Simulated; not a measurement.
Notes on NbS₂Cl₂

```yaml
crystal:
  lattice:
    - [-0.38161, 5.60235, 3.15349]
    - [5.97189, 0.00000, 3.15349]
    - [6.35350, 5.60235, 0.00000]
  atoms:
    - { symbol: S, position: [0.85600, 0.18200, 0.14400] }
    - { symbol: S, position: [0.14400, 0.81800, 0.85600] }
    - { symbol: Cl, position: [0.43100, 0.24900, 0.98500] }
    - { symbol: Cl, position: [0.98500, 0.33500, 0.43100] }
    - { symbol: Cl, position: [0.56900, 0.75100, 0.01500] }
    - { symbol: Cl, position: [0.01500, 0.66500, 0.56900] }
    - { symbol: Nb, position: [0.13000, 0.87000, 0.13000] }
    - { symbol: Nb, position: [0.87000, 0.13000, 0.87000] }
    - { symbol: S, position: [0.65700, 0.80300, 0.34300] }
    - { symbol: S, position: [0.34300, 0.19700, 0.65700] }
```

The numbers come from plane-wave PAW DFT: r2SCAN, no spin polarisation, 500 eV, 5×5×5 Γ-centred k points, fermi-dirac occupations (width 0.1 eV). Nothing was relaxed.

Problem. Metal or insulator? Give the gap.

Solution. The gap is 1.55 eV, direct at the points sampled.

Problem. What is the formation energy?

Solution. -1.23 eV an atom against the elements' usual phases (free molecules for gases, crystals otherwise, with no correction for O₂ or N₂), so it is bound against them; other compounds may still compete. Relaxing would lower it.

Problem. Where is the largest force?

Solution. The largest is on S1 (and as large on other atoms): 0.91 eV/Å, components (-0.69, 0.00, -0.58). It makes 23° with the line to a nearest neighbour, S9 at 2.04 Å, pointing towards it.

Problem. What does the stress say?

Solution. The pressure is -2.5 GPa (compression positive), so with the atoms held at these fractions the cell would first shrink; the forces are large, so a full relaxation may end otherwise. The principal stresses -3.7, -2.0, -1.9 GPa differ, so its shape would change too.

Problem. What is the character of the valence top and the conduction bottom?

Solution. Within 0.7 eV of the edges, the states project mainly on Nb d (72 %) and Cl p (14 %) below the gap and on Nb d (51 %) and S p (36 %) above it.

Problem. Give the Bader charges.

Solution. Bader charges in e: Nb +1.87, S -0.32, Cl -0.61. In the mean Nb gives up most and Cl takes most.

Origin: a database entry at a rescaled volume.

Cost: the run behind this (10 atoms in its input) took 3.6 min of wall time on one thread (processor not recorded). Command: `dft run input.yaml --threads 1 --pin off --max-ram 2560MiB --backend cpu --events-out ev --progress --plain --runs-dir out`. The program was a development build.
